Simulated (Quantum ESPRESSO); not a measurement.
The system is MgSe.

```
Se Mg
1.0
     0.00000    2.72550    2.72550
     2.72550    0.00000    2.72550
     2.72550    2.72550    0.00000
Se Mg
1 1
Direct
  0.50000 0.50000 0.50000
  0.00000 0.00000 0.00000
```

```yaml
Program: Quantum ESPRESSO 7.5
Task: relaxation of cell and atoms
Functional: PBEsol
Dispersion: D3(BJ)
Potentials_or_basis: PseudoDojo 0.4 FR PBEsol standard
Cutoff: 1170 eV
Density_cutoff: 4680 eV
k_mesh: 4 × 4 × 4
Occupations: fermi-dirac, width 0.1 eV
Spin: spin-orbit coupling, no magnetisation
```

At the start: pressure -1.8 GPa; volume 20.25 Å³/atom.

Q: How do energy, volume and symmetry change on relaxing?

A: Over 3 steps the energy falls by 3.1 meV/atom and the volume is 19.69 Å³/atom (-2.8 %); space group Fm-3m (No. 225, to 0.05 Å).

Step by step:
| step | energy change (eV) | largest force (eV/Å) | pressure (GPa) | volume (Å³) |
| --- | --- | --- | --- | --- |
| 1 | 0.0000 | 0.0000 | -1.79 | 40.49 |
| 2 | -0.0020 | 0.0000 | -1.49 | 40.30 |
| 3 | -0.0061 | 0.0000 | 0.04 | 39.37 |

Final structure:
```xyz
2
Lattice="0.0000 2.7002 2.7002 2.7002 0.0000 2.7002 2.7002 2.7002 0.0000" Properties=species:S:1:pos:R:3 pbc="T T T"
Se    2.7002    2.7002    2.7002
Mg    0.0000    0.0000    0.0000
```

Caveat: the k mesh is coarse (spacing up to 0.50 Å⁻¹), so the values aren't converged.

Time and hardware: the PBEsol+D3(BJ) cell relaxation with spin-orbit coupling behind this (2 atoms in its input) took 2.1 min of wall time on one thread of Arm Neoverse V1. The host was shared with other jobs, which can slow a run.
